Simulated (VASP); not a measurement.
GaAs:

```xyz
4
Lattice="3.9936 0.0000 0.0000 -1.9968 3.4586 0.0000 0.0000 0.0000 6.5861" Properties=species:S:1:pos:R:3 pbc="T T T"
As    1.9968    1.1529    5.7564
As    0.0000    2.3057    2.4633
Ga    1.9968    1.1529    3.2929
Ga    0.0000    2.3057    6.5860
```

Measurements of this composition are mostly on another form, of space group No. 216.

| Property | Result |
| --- | --- |
| Program | VASP 6.6.1 |
| Task | relaxation of cell and atoms |
| Functional | PBE |
| Dispersion | rVV10 |
| Potentials or basis | VASP PAW PBE potentials, release 64 (As, Ga_d) |
| Cutoff | 600 eV |
| k mesh | 8 × 8 × 4 |
| Occupations | fermi-dirac, width 0.05 eV |
| Spin | no spin polarisation |

At the start: pressure 2.0 GPa; volume 22.74 Å³/atom.

Q: How do energy, volume and symmetry change on relaxing?

A: Over 3 steps the energy falls by 4.1 meV/atom and the volume is 23.42 Å³/atom (+3.0 %); space group P6_3mc (No. 186, to 0.05 Å).

Step by step:
```
step  energy change (eV)  largest force (eV/Å)  pressure (GPa)  volume (Å³)
   1              0.0000                0.0180            1.95        90.97
   2             -0.0143                0.0125           -0.64        94.67
   3             -0.0163                0.0039            0.00        93.69
```

Final structure:
```
As Ga
1.0
     4.03353    0.00000    0.00000
    -2.01676    3.49314    0.00000
     0.00000    0.00000    6.64934
As Ga
2 2
Cartesian
  2.0168 1.1644 5.8110
  0.0000 2.3288 2.4863
  2.0168 1.1644 3.3252
  0.0000 2.3288 0.0005
```

The VASP run behind this (4 atoms in its input) needed 5.8 min of wall time on one MPI rank of Intel Xeon Platinum 8488C (Sapphire Rapids). The command was `mpirun -np 1 vasp_std > vasp.out`. The host was shared with other jobs.
